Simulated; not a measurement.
**Fe₃RhN: what changed settings do**

The reference input for the program (plane-wave DFT with PAW):

```yaml
crystal:
  lattice:
    - [3.8394358033, 0.0, 0.0]
    - [0.0, 3.8394358033, 0.0]
    - [0.0, 0.0, 3.8394358033]
  atoms:
    - { symbol: Fe, position: [0.0, 0.5, 0.5], spin: 4.0 }
    - { symbol: Fe, position: [0.5, 0.5, 0.0], spin: 4.0 }
    - { symbol: Fe, position: [0.5, 0.0, 0.5], spin: 4.0 }
    - { symbol: Rh, position: [0.0, 0.0, 0.0], spin: 1.0 }
    - { symbol: "N", position: [0.5, 0.5, 0.5] }
basis:
  ecutwfc: 420
kpoints:
  mp_grid: { grid: [4, 4, 4] }
hamiltonian:
  xc: pbe
scf:
  occupations: { method: gaussian, width: 0.1 }
  lower_state_search: "off"
output:
  forces: true
  stress: true
  eigenvalues: true
  populations: true
magnetization:
  spin_polarized: true
```

Command:

```bash
dft run input.yaml --threads 1 --pin off --max-ram 1331MiB --backend cpu --events-out ev --progress --plain --runs-dir out
```

The run converges in 17 SCF iterations on 10 irreducible k-points: pressure -0.62 GPa, no gap, cell moment 8.77 μB.

The inputs are trials, many of them unsound on purpose. Their numbers show the effect of the settings and aren't properties of the material. Each trial's input is given as a difference from the reference's; energies are extrapolated to zero smearing where there is one, and pressure is positive in compression.

Trial 1 (volume scaled):

```diff
 crystal:
   lattice:
-    - [3.8394358033, 0.0, 0.0]
-    - [0.0, 3.8394358033, 0.0]
-    - [0.0, 0.0, 3.8394358033]
+    - [3.9513264329, 0.0, 0.0]
+    - [0.0, 3.9513264329, 0.0]
+    - [0.0, 0.0, 3.9513264329]
   atoms:
-    - { symbol: Fe, position: [0.0, 0.5, 0.5], spin: 4.0 }
-    - { symbol: Fe, position: [0.5, 0.5, 0.0], spin: 4.0 }
-    - { symbol: Fe, position: [0.5, 0.0, 0.5], spin: 4.0 }
+    - { symbol: Fe, position: [0.0, 0.5, 0.5], spin: 2.65 }
+    - { symbol: Fe, position: [0.5, 0.5, 0.0], spin: 2.65 }
+    - { symbol: Fe, position: [0.5, 0.0, 0.5], spin: 2.65 }
 basis:
+  ecutrho_ratio: 2
 kpoints:
-  mp_grid: { grid: [4, 4, 4] }
+  mp_grid: { grid: [2, 1, 4] }
 scf:
+  max_iter: 94
```

The run converges in 18 SCF iterations on 6 irreducible k-points: energy 43.7 meV per atom above the reference, pressure -12.03 GPa, no gap, cell moment 10.00 μB. It warns that the density cutoff lies under the recommended one; that the mesh lowers the symmetry.

Trial 2:

```diff
 crystal:
   atoms:
-    - { symbol: Fe, position: [0.0, 0.5, 0.5], spin: 4.0 }
-    - { symbol: Fe, position: [0.5, 0.5, 0.0], spin: 4.0 }
-    - { symbol: Fe, position: [0.5, 0.0, 0.5], spin: 4.0 }
+    - { symbol: Fe, position: [0.0, 0.5, 0.5], spin: 2.65 }
+    - { symbol: Fe, position: [0.5, 0.5, 0.0], spin: 2.65 }
+    - { symbol: Fe, position: [0.5, 0.0, 0.5], spin: 2.65 }
 kpoints:
-  mp_grid: { grid: [4, 4, 4] }
+  mp_grid: { grid: [5, 1, 1] }
```

The run converges in 17 SCF iterations on 3 irreducible k-points: energy 161 meV per atom above the reference, pressure 5.97 GPa, no gap, cell moment 10.00 μB. It warns that the mesh lowers the symmetry.

Trial 3:

```diff
 crystal:
   atoms:
-    - { symbol: Fe, position: [0.0, 0.5, 0.5], spin: 4.0 }
-    - { symbol: Fe, position: [0.5, 0.5, 0.0], spin: 4.0 }
-    - { symbol: Fe, position: [0.5, 0.0, 0.5], spin: 4.0 }
+    - { symbol: Fe, position: [0.0, 0.5, 0.5], spin: 2.65 }
+    - { symbol: Fe, position: [0.5, 0.5, 0.0], spin: 2.65 }
+    - { symbol: Fe, position: [0.5, 0.0, 0.5], spin: 2.65 }
 basis:
-  ecutwfc: 420
+  ecutrho_ratio: 3
+  precision: f64
 kpoints:
-  mp_grid: { grid: [4, 4, 4] }
+  mp_grid: { grid: [1, 1, 1], shift: [0.25, 0.25, 0.25] }
 hamiltonian:
-  xc: pbe
+  xc: pw92
```

The run converges in 17 SCF iterations on 1 irreducible k-point: pressure -26.57 GPa, cell moment 6.00 μB. It warns that the density cutoff lies under the recommended one.

Cost: 4 timed runs behind this (inputs of 5 atoms) needed 6.2 to 16 s of wall time each, on one thread (processor not recorded). The program was a development build.
